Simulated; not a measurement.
# Substitutions in SiO₂

The calculation used an electronic-structure code, DFT r2SCAN, scalar-relativistic, plane waves, PAW. Settings: 500 eV cutoff, 6×6×4 k-mesh, Gaussian smearing of 0.02 eV, no spin polarisation.

Reference structure (relaxed):

```
Si O
1.0
     5.05968    0.00000    0.00000
    -2.52984    4.38181    0.00000
     0.00000    0.00000    5.54109
Si O
3 6
Direct
  0.00000 0.50000 0.33333
  0.50000 0.50000 0.66667
  0.50000 0.00000 0.00000
  0.58350 0.79175 0.83333
  0.79175 0.58350 0.50000
  0.79175 0.20825 0.16667
  0.41650 0.20825 0.83333
  0.20825 0.41650 0.50000
  0.20825 0.79175 0.16667
```

Each substitution replaces an element on all its sites; cell and atoms are then relaxed within the symmetry of the start. The crystals needn't be the stable forms of their compositions. Lengths are those of the primitive cell. Mesh and smearing follow each crystal's size and gap, and all runs are without spin polarisation. Gaps are generalised Kohn–Sham gaps over the whole zone.

Energies of formation count from the elements' standard states in the same functional (gases as molecules, bromine and mercury as crystals, carbon as graphite, phosphorus as black phosphorus), at zero temperature and without zero-point motion.

Spin-orbit coupling is left out, which matters for the bands and energies of heavy elements.

```json
{"formula": "SiO2", "V (Å³/atom)": "13.65", "a (Å)": "5.060", "b (Å)": "5.060", "c (Å)": "5.541", "gap (eV)": "6.29", "space group": "P6_422 (181)", "ΔH_f (eV/atom)": "-3.011"}
```

(1) One substitution gave 19.69 Å³/atom, a gap of 3.90 eV and a formation energy of -3.193 eV/atom. Which?
A. Si→Ti
B. O→Te, Si→Sn

Answers

(1) A. TiO2.

Time and hardware: 8 of the runs behind this (inputs of 2 to 9 atoms) needed 3 s to 3.2 min of wall time each (median 22 s), on 1 to 4 threads of AMD EPYC 7R43 (Zen 3) or Intel Xeon 6975P-C (Granite Rapids), where recorded. Launch command of the longest: `dft run input.yaml --threads 2 --pin off --max-ram 5120MiB --backend cpu --events-out ev --progress --plain --runs-dir out`. Some hosts were shared with other jobs. The program was a development build.
